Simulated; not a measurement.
# Al16AsO23: the cost of one run

Method: DFT, PBE, plane-wave PAW, default files, scalar-relativistic.

### 1 The system as given

It takes space group C2 (No. 5, monoclinic). Conventional cell: a = 10.260 Å, b = 9.521 Å, c = 6.999 Å, α = 90.00°, β = 95.85°, γ = 90.00°. Around Al (site symmetry 1) lie 6 O at 1.85 to 1.97 Å. Al (site symmetry 1) has 5 O at 1.85 to 1.97 Å and 1 As at 1.97 Å as nearest neighbours. Around Al (site symmetry 1) lie 5 O at 1.85 to 1.97 Å and 1 As at 1.85 Å. Only part of the 22 independent sites is listed.

Structure file:

```
CELL_PARAMETERS angstrom
-4.76050 -2.74848 4.33187
4.76050 -2.74848 4.33187
0.00000 5.49695 4.33187
ATOMIC_POSITIONS crystal
Al 0.35216 0.35216 0.35216
Al 0.85216 0.85216 0.35216
Al 0.85216 0.35216 0.85216
Al 0.35216 0.85216 0.85216
Al 0.14784 0.14784 0.14784
Al 0.64784 0.64784 0.14784
Al 0.64784 0.14784 0.64784
Al 0.14784 0.64784 0.64784
Al 0.64784 0.64784 0.64784
Al 0.14784 0.14784 0.64784
Al 0.14784 0.64784 0.14784
Al 0.64784 0.14784 0.14784
Al 0.85216 0.85216 0.85216
Al 0.35216 0.35216 0.85216
Al 0.35216 0.85216 0.35216
Al 0.85216 0.35216 0.35216
As 0.59666 0.40334 0.75000
O 0.09666 0.90334 0.75000
O 0.09666 0.40334 0.25000
O 0.59666 0.90334 0.25000
O 0.75000 0.59666 0.40334
O 0.25000 0.09666 0.40334
O 0.25000 0.59666 0.90334
O 0.75000 0.09666 0.90334
O 0.40334 0.75000 0.59666
O 0.90334 0.25000 0.59666
O 0.90334 0.75000 0.09666
O 0.40334 0.25000 0.09666
O 0.40334 0.59666 0.25000
O 0.90334 0.09666 0.25000
O 0.90334 0.59666 0.75000
O 0.40334 0.09666 0.75000
O 0.25000 0.40334 0.59666
O 0.75000 0.90334 0.59666
O 0.75000 0.40334 0.09666
O 0.25000 0.90334 0.09666
O 0.59666 0.25000 0.40334
O 0.09666 0.75000 0.40334
O 0.09666 0.25000 0.90334
O 0.59666 0.75000 0.90334
```

Atom 17 of the input is the impurity.

### 2 Single point at the given positions

File input.yaml:

```yaml
crystal:
  lattice:
    - [-4.7605, -2.7484759565, 4.3318666667]
    - [4.7605, -2.7484759565, 4.3318666667]
    - [0.0, 5.4969519129, 4.3318666667]
  atoms:
    - { symbol: Al, position: [0.35216, 0.35216, 0.35216] }
    - { symbol: Al, position: [0.85216, 0.85216, 0.35216] }
    - { symbol: Al, position: [0.85216, 0.35216, 0.85216] }
    - { symbol: Al, position: [0.35216, 0.85216, 0.85216] }
    - { symbol: Al, position: [0.14784, 0.14784, 0.14784] }
    - { symbol: Al, position: [0.64784, 0.64784, 0.14784] }
    - { symbol: Al, position: [0.64784, 0.14784, 0.64784] }
    - { symbol: Al, position: [0.14784, 0.64784, 0.64784] }
    - { symbol: Al, position: [0.64784, 0.64784, 0.64784] }
    - { symbol: Al, position: [0.14784, 0.14784, 0.64784] }
    - { symbol: Al, position: [0.14784, 0.64784, 0.14784] }
    - { symbol: Al, position: [0.64784, 0.14784, 0.14784] }
    - { symbol: Al, position: [0.85216, 0.85216, 0.85216] }
    - { symbol: Al, position: [0.35216, 0.35216, 0.85216] }
    - { symbol: Al, position: [0.35216, 0.85216, 0.35216] }
    - { symbol: Al, position: [0.85216, 0.35216, 0.35216] }
    - { symbol: As, position: [0.59666, 0.40334, 0.75] }
    - { symbol: O, position: [0.09666, 0.90334, 0.75] }
    - { symbol: O, position: [0.09666, 0.40334, 0.25] }
    - { symbol: O, position: [0.59666, 0.90334, 0.25] }
    - { symbol: O, position: [0.75, 0.59666, 0.40334] }
    - { symbol: O, position: [0.25, 0.09666, 0.40334] }
    - { symbol: O, position: [0.25, 0.59666, 0.90334] }
    - { symbol: O, position: [0.75, 0.09666, 0.90334] }
    - { symbol: O, position: [0.40334, 0.75, 0.59666] }
    - { symbol: O, position: [0.90334, 0.25, 0.59666] }
    - { symbol: O, position: [0.90334, 0.75, 0.09666] }
    - { symbol: O, position: [0.40334, 0.25, 0.09666] }
    - { symbol: O, position: [0.40334, 0.59666, 0.25] }
    - { symbol: O, position: [0.90334, 0.09666, 0.25] }
    - { symbol: O, position: [0.90334, 0.59666, 0.75] }
    - { symbol: O, position: [0.40334, 0.09666, 0.75] }
    - { symbol: O, position: [0.25, 0.40334, 0.59666] }
    - { symbol: O, position: [0.75, 0.90334, 0.59666] }
    - { symbol: O, position: [0.75, 0.40334, 0.09666] }
    - { symbol: O, position: [0.25, 0.90334, 0.09666] }
    - { symbol: O, position: [0.59666, 0.25, 0.40334] }
    - { symbol: O, position: [0.09666, 0.75, 0.40334] }
    - { symbol: O, position: [0.09666, 0.25, 0.90334] }
    - { symbol: O, position: [0.59666, 0.75, 0.90334] }
total_charge: -1
kpoints:
  mp_grid: { grid: [3, 3, 3] }
scf:
  occupations: { method: fermi_dirac, width: 0.01 }
hamiltonian:
  xc: pbe
  pseudopotentials: { kind: paw }
output:
  forces: true
  stress: true
  populations: true
  efg:
    quadrupole_moments_barn: { Al: 0.1466, As: 0.311, O: -0.02558 }
    contact_densities: true
```

On the command line:

```
$ dft run input.yaml --threads 1 --pin off --max-ram 3072MiB --backend cpu --events-out ev --progress --plain --runs-dir out
```

**Question.** How long does this run take on 1 thread of Arm Neoverse V2, shared host, and how much memory does it need?

About 74 s, with a peak of 0.81 GiB.
